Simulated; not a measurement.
A plane-wave DFT run (scalar-relativistic PAW potentials unless the input names others): input and command.

```yaml
crystal:
  lattice:
    - [0.0, 3.4343318054, 3.4343318054]
    - [3.4343318054, 0.0, 3.4343318054]
    - [3.4343318054, 3.4343318054, 0.0]
  atoms:
    - { symbol: Rb, position: [0.25, 0.25, 0.25] }
    - { symbol: Rb, position: [0.75, 0.75, 0.75] }
    - { symbol: O, position: [0.0, 0.0, 0.0] }
basis:
  ecutwfc: 420
kpoints:
  mp_grid: { grid: [8, 8, 8] }
hamiltonian:
  xc: pbe
scf:
  max_iter: 80
output:
  forces: true
  eigenvalues: true
  stress: true
```

```bash
dft run input.yaml --threads 4 --pin off --max-ram 11264MiB --backend cpu --events-out ev --progress --plain --runs-dir out
```

**Question.** Will this input run?

**Answer.** The program refuses it, because of no occupation method (scf.occupations: {"method": "gaussian", "width": 0.02} → not typed). With the sound run's settings it is accepted.

Abridged log:
```
Error: YAML parse error: `scf.occupations.method` is required: fixed only where the cell keeps a band gap throughout the run, explicit beside scf.occupations.values (under evaluate: without them), else a smearing such as fermi_dirac (scf.occupations.width is optional; its entry in the input reference gives the default)
```